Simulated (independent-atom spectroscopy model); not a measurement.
## LiAl₃: photoelectron survey

Material: LiAl₃, density 2.286 g/cm³ (from a DFT-relaxed cell). Peak areas are calculated for a homogeneous solid (computed cross sections, dipole angular factors, TPP-2M paths, tabulated binding energies of the elements, no chemical shifts). The TPP-2M gap parameter is set to 0, which shortens the paths if the solid is an insulator. At this photon energy non-dipole terms are ignored and TPP-2M is extrapolated. Listed are full shells bound by more than 14 eV, with kinetic energy above 150 eV and area above 1 % of the strongest (a doublet is listed only if both partners pass the cuts on binding and kinetic energy, and then whole if its stronger partner passes 1 %); Auger lines and the 2s levels of N, O and F are left out, and shallow levels are bands in real solids.

Input settings:

```yaml
task: "xps"
elements: ["Li", "Al"]
counts: [1, 3]
density: 2.286   # g/cm^3
photon_energy: 2984.3   # eV
source_analyser_angle: 45   # deg
valence_electrons: 10
tpp_gap_parameter: 0.0   # eV
```

Conditions: photon energy 2984.3 eV, 45° between source and analyser.

```tsv
binding energy (eV)	assignment	relative intensity
72.6	Al 2p	4.4
117.8	Al 2s	9.9
1559.0	Al 1s	100.0
```

No peak is listed for Li: its lines are not excited, lie outside the range or fall under the cut.
